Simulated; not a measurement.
Compressing TaAl3

These are results of an electronic-structure code, DFT PBEsol, scalar-relativistic, plane waves, PAW, not measurements. (420 eV cutoff, 16×16×16 k-mesh, Gaussian smearing of 0.10 eV, no spin polarisation)

The relaxed crystal:

```
Ta Al
1.0
    -1.91456    1.91456    4.25149
     1.91456   -1.91456    4.25149
     1.91456    1.91456   -4.25149
Ta Al
1 3
Cartesian
  0.0000 0.0000 4.2515
  0.0000 0.0000 0.0000
  0.0000 1.9146 2.1257
  1.9146 0.0000 2.1257
```

Cell and atoms are relaxed at each pressure within the symmetry of the start, at zero temperature, so transitions that lower the symmetry aren't seen. The k-mesh given is that at zero pressure and may differ at others. a, b and c are the lengths of the cell vectors above.

Spin–orbit coupling is left out, which can shift energies with elements as heavy as these.

```csv
P (GPa),V (Å³/atom),V/V0,a (Å),b (Å),c (Å)
-2,15.81,1.015,5.066,5.066,5.066
0,15.58,1.000,5.040,5.040,5.040
2,15.36,0.986,5.016,5.016,5.016
5,15.07,0.967,4.983,4.983,4.983
10,14.62,0.938,4.932,4.932,4.932
20,13.89,0.891,4.847,4.847,4.847
40,12.81,0.822,4.716,4.716,4.716
```

(1) What bulk modulus and pressure derivative fit these points?

Answers

(1) A third-order Birch–Murnaghan fit gives B0 = 139 GPa and B0' = 3.9.

Time and hardware: 7 of the runs behind this (inputs of 4 atoms) took 31 to 95 s of wall time each (median 35 s), on one thread of Arm Neoverse V1 or Intel Xeon 6975P-C (Granite Rapids). Of these: PBEsol cell relaxation, 95 s. The hosts were shared, so the times are rough. The program was a development build.
